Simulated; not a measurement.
# How much do the gradients of ZrP2O7 depend on the method?

Cell: a structure deposited in the COD, ions relaxed with PBE at fixed cell.

Space group Pa-3 (No. 205); a = 8.2450 Å.

| site | Wyckoff | site symmetry | x | y | z |
| --- | --- | --- | --- | --- | --- |
| Zr | 4a | .-3. | 0.0000 | 0.0000 | 0.0000 |
| P | 8c | .3. | 0.3895 | 0.3895 | 0.3895 |
| O13 | 24d | 1 | 0.2183 | 0.4009 | 0.4505 |
| O37 | 4b | .-3. | 0.5000 | 0.5000 | 0.5000 |

One atom of each set is listed.

First run. Computed with an electronic-structure code: DFT, PBE, plane waves and PAW, scalar-relativistic, 420 eV cutoff, Γ-centred 3×3×3 k-points, Fermi–Dirac smearing 0.02 eV.

| site | V_zz (10²¹ V/m²) | η |
| --- | --- | --- |
| Zr | -7.43 | 0.00 |
| P | 5.54 | 0.00 |
| O13 | 8.68 | 0.08 |
| O37 | 15.88 | 0.00 |

Second run. The same atoms and settings, except that the gradients are read without the response of the frozen cores to their surroundings (frozen_core: stored), which the first run includes.

Question: Given the first result, estimate the second.

Answer: 

```tsv
site	V_zz	η	change of V_zz
Zr	-7.37	0.00	+0.06
P	5.58	0.00	+0.04
O13	8.99	0.08	+0.31
O37	16.36	0.00	+0.48
```

The largest change of V_zz is on O37, from 15.88 to 16.36. In per cent, |V_zz| changes by -1 on Zr, +1 on P, +3 to +4 on O (all sites that start above 0.5).

At this cell the PBE pressure is 13 GPa, so with PBE the cell would grow if it were relaxed. The entry's cell may itself be off. Without spin–orbit coupling (the program notes it for Zr) the gradients can shift by some per cent, and by up to a factor of two, as the program warns. The database positions were far from equilibrium, so the relaxed structure may not be the compound's real one.

Timing: of two timed runs behind this (inputs of 40 atoms), the shorter took 54 s of wall time and the longer 6 min, on one thread of Arm Neoverse V1. Launch command: `dft run input.yaml --threads 1 --pin off --max-ram 3072MiB --backend cpu --events-out ev --progress --plain --runs-dir out`. The hosts were shared, so the times are rough. The program was a development build.
